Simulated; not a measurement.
## Does relaxation matter for the field gradients of Rb3As with Cd replacing Rb?

Start: a supercell of Rb3As (space group P6_3/mmc) built from a structure deposited in the COD (the entry's cell lengths or inner coordinates differ somewhat from later room-temperature determinations), with all atoms left at the host's positions.

Space group P-62m (No. 189); a = 10.4824, c = 10.7300 Å, γ = 120.00°.

```csv
site,Wyckoff,site symmetry,x,y,z
Cd,1a,-62m,0.0000,0.0000,0.0000
Rb2,2c,-6..,0.3333,0.6667,0.0000
Rb4,1b,-62m,0.0000,0.0000,0.5000
Rb5,2d,-6..,0.3333,0.6667,0.5000
Rb7,6i,..m,0.3333,0.3333,0.3333
Rb10,6i,..m,0.3333,0.0000,0.8333
As19,3f,m2m,0.3333,0.3333,0.0000
As22,3g,m2m,0.3333,0.0000,0.5000
```

One atom of each set is listed.

Method: Kohn–Sham DFT, PBE, plane waves and PAW, scalar-relativistic, 420 eV cutoff, Γ-centred 2×2×2 k-points, Fermi–Dirac smearing 0.01 eV, cell charge +1.

The largest force at the start is 0.61 eV/Å. Relaxing the ions at fixed cell moves them by 0.606 Å at most (atom 19, As) and 0.275 Å rms.

```json
{"site": "Cd", "moved (Å)": "0.000", "first shell before": "3 As at 3.49 Å", "first shell after": "3 As at 2.89 Å", "V_zz before (10²¹ V/m²)": "9.73", "η before": "0.00"}
{"site": "Rb2", "moved (Å)": "0.000", "first shell before": "3 As at 3.49 Å", "first shell after": "3 As at 3.83 Å; also 6 Rb at 4.12 Å", "V_zz before (10²¹ V/m²)": "7.70", "η before": "0.00"}
{"site": "Rb4", "moved (Å)": "0.000", "first shell before": "3 As at 3.49 Å", "first shell after": "3 As at 3.52 Å", "V_zz before (10²¹ V/m²)": "8.33", "η before": "0.00"}
{"site": "Rb5", "moved (Å)": "0.000", "first shell before": "3 As at 3.49 Å", "first shell after": "3 As at 3.48 Å", "V_zz before (10²¹ V/m²)": "8.69", "η before": "0.00"}
{"site": "Rb7", "moved (Å)": "0.086", "first shell before": "4 As at 3.58–3.93 Å, 1 Rb at 3.58 Å; also 6 Rb at 3.92–3.93 Å", "first shell after": "4 As at 3.60–3.99 Å, 1 Rb at 3.65 Å; also 6 Rb at 3.77–4.09 Å", "V_zz before (10²¹ V/m²)": "-2.56", "η before": "0.00"}
{"site": "Rb10", "moved (Å)": "0.332", "first shell before": "4 As at 3.58–3.93 Å, 1 Rb at 3.58 Å; also 5 Rb at 3.92–3.93 Å", "first shell after": "3 As at 3.50–3.58 Å; also 3 Rb at 3.76–3.77 Å", "V_zz before (10²¹ V/m²)": "-3.06", "η before": "0.10"}
{"site": "As19", "moved (Å)": "0.606", "first shell before": "10 Rb at 3.49–3.93 Å, 1 Cd at 3.49 Å", "first shell after": "1 Cd at 2.89 Å", "V_zz before (10²¹ V/m²)": "20.7", "η before": "0.08"}
{"site": "As22", "moved (Å)": "0.021", "first shell before": "11 Rb at 3.49–3.93 Å", "first shell after": "11 Rb at 3.48–3.99 Å", "V_zz before (10²¹ V/m²)": "1.80", "η before": "0.41"}
```

**Question.** What are V_zz and η after the relaxation?

**Answer.** 

```json
{"site": "Cd", "V_zz after": "16.06", "η after": "0.00", "change of V_zz": "+6.33"}
{"site": "Rb2", "V_zz after": "6.18", "η after": "0.00", "change of V_zz": "-1.52"}
{"site": "Rb4", "V_zz after": "8.77", "η after": "0.00", "change of V_zz": "+0.44"}
{"site": "Rb5", "V_zz after": "8.62", "η after": "0.00", "change of V_zz": "-0.07"}
{"site": "Rb7", "V_zz after": "-3.23", "η after": "0.31", "change of V_zz": "-0.67"}
{"site": "Rb10", "V_zz after": "-7.11", "η after": "0.74", "change of V_zz": "-4.05"}
{"site": "As19", "V_zz after": "15.44", "η after": "0.07", "change of V_zz": "-5.29"}
{"site": "As22", "V_zz after": "-1.41", "η after": "0.76", "change of V_zz": "–"}
```

The largest change of V_zz along a kept axis is on Cd, from 9.73 to 16.06. In per cent, |V_zz| changes by +65 on Cd, -20 to +132 on Rb, -26 on As (all sites that start above 2). Where |V_zz| stays above 0.1 and the axes keep their order, η moves most on Rb7, from 0.00 to 0.31. On Rb10 V_xx and V_yy change places (or their axes turn by over 50°), so the two values of η hide a larger change. On As22 the largest principal value lies along another axis in the second run, so the two V_zz can't be compared directly. The host's own positions weren't relaxed first, so part of the change far from the defect can be the host's relaxation.

The run isn't spin-polarised, and a state with spin may lie lower. The defect repeats with the cell of 24 atoms, so it feels its images: sites between two images don't show the values beside a lone defect, and zeros or small values of η there can come from the images' arrangement. As and Rb carry a gradient in the pure host already, so the values there aren't the defect's effect alone. A uniform background compensates the cell's charge. The defect cell has no gap above 0.1 eV on its mesh, so the values can hang on the smearing and the k-mesh. Without spin–orbit coupling (the program notes it for Cd and Rb) the gradients can shift by some per cent, and by up to a factor of two, as the program warns.
Before: The neighbours have not yet relaxed around the defect (largest force 0.61 eV/Å), so a real crystal will differ.
After: The relaxation keeps the site symmetry -62m of the start, so the impurity can't leave its site; a distortion that would localise the partly filled state isn't explored.

Timing: of two timed runs behind this (inputs of 24 atoms), the shorter took 65 s of wall time and the longer 5 min, on one thread of Arm Neoverse V2. Launch command: `dft run input.yaml --threads 1 --pin off --max-ram 3072MiB --backend cpu --events-out ev --progress --plain --runs-dir out`. The machines were shared with other jobs. The program was a development build.
